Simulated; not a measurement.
## InHg: one input, then a changed one

The cell is COD entry 2106113, as deposited and not checked against the literature; nothing was relaxed. The listed cell was then made from it by scaling, straining or moving an atom.

First run: DFT, PBE, all-electron LAPW, scalar-relativistic.

Command: `dft run input.yaml --threads 1 --pin off --max-ram 2048MiB --backend cpu --events-out ev --progress --plain --runs-dir out` The run took 51 s on 1 thread of Arm Neoverse V1 (shared host), peak memory 0.66 GiB.

```yaml
crystal:
  lattice:
    - [1.8095042872, 1.0447177874, 4.447090966]
    - [-1.8095042872, 1.0447177874, 4.447090966]
    - [0.0, -2.0894355747, 4.447090966]
  atoms:
    - { symbol: In, position: [0.5, 0.5, 0.5] }
    - { symbol: Hg, position: [0.0, 0.0, 0.0] }
kpoints:
  mp_grid: { grid: [11, 11, 11] }
scf:
  occupations: { method: fermi_dirac, width: 0.05 }
hamiltonian:
  xc: pbe
  pseudopotentials: { kind: all_electron, lapw: { basis_error: 0.001 } }
output:
  forces: true
  stress: true
  eigenvalues: true
```

Result: converged; pressure 2.71 GPa; 8 SCF iterations.

No spin–orbit coupling, which matters for the heavy atoms here.

A second input differs as follows:

```diff
@@ -11,4 +11,5 @@
 scf:
   occupations: { method: fermi_dirac, width: 0.05 }
+  max_iter: 80
 hamiltonian:
   xc: pbe
@@ -18,3 +19,4 @@
   stress: true
   eigenvalues: true
+total_charge: 4
```

What is wrong with it, and what does the program do?

The fault is a charge that the system can't hold (a charged periodic cell is solved on a neutralising background, which makes energy and pressure unphysical). The run converged; pressure 18.59 GPa; 13 SCF iterations. Such numbers aren't properties of the crystal. The log ends:
```
  atom   2  Hg    -0.00000000     0.00000000    -0.00000000
  max |Σ_I F_I| component: 3.29e-31 eV/Å
--- Stress (GPa, compression-positive) ---
       15.811151      -0.000000       0.000000
       -0.000000      15.811151       0.000000
        0.000000       0.000000      24.147125
  P = ⅓ Tr σ = 18.5898 GPa (185.898 kbar)
--- Band table (eV; the first three rows and the last of 146) ---
  k-point 0: bands = ["-100.2851", "-99.7181", "-77.8825", "-77.8758", "-77.8758", "-77.8530", "-77.8530", "-77.8029", "-77.8013", "-58.7665", "-58.7589", "-58.7589", "-48.1918", "-48.0835", "-48.0835", "0.7223", "0.7317", "0.7317", "0.8011", "0.8011", "7.5835", "8.5567", "8.7206", "8.7206", "8.8184", "8.8184", "16.2193", "16.9430", "23.1055", "23.1055", "27.4045"]
  k-point 1: bands = ["-100.2851", "-99.7181", "-77.8825", "-77.8758", "-77.8758", "-77.8530", "-77.8530", "-77.8029", "-77.8013", "-58.7665", "-58.7590", "-58.7590", "-48.1918", "-48.0838", "-48.0835", "0.7257", "0.7327", "0.7388", "0.7978", "0.8041", "7.6984", "8.6049", "8.6947", "8.7314", "8.7969", "8.8242", "16.0978", "17.2854", "22.2099", "22.9759", "26.4092"]
  k-point 2: bands = ["-100.2851", "-99.7181", "-77.8825", "-77.8758", "-77.8758", "-77.8530", "-77.8530", "-77.8029", "-77.8013", "-58.7664", "-58.7593", "-58.7590", "-48.1917", "-48.0847", "-48.0838", "0.7183", "0.7500", "0.7539", "0.7905", "0.8164", "7.9924", "8.5808", "8.6945", "8.7198", "8.8820", "8.8898", "15.9198", "18.0114", "20.5541", "22.6807", "24.5772"]
  k-point 145: bands = ["-100.2851", "-99.7181", "-77.8825", "-77.8758", "-77.8758", "-77.8530", "-77.8530", "-77.8029", "-77.8013", "-58.7665", "-58.7590", "-58.7590", "-48.1919", "-48.0838", "-48.0836", "0.7389", "0.7476", "0.7540", "0.8051", "0.8119", "8.4857", "8.5460", "8.6437", "8.7718", "8.8225", "9.9318", "10.2704", "22.4437", "23.4273", "24.5360", "26.2047"]
```
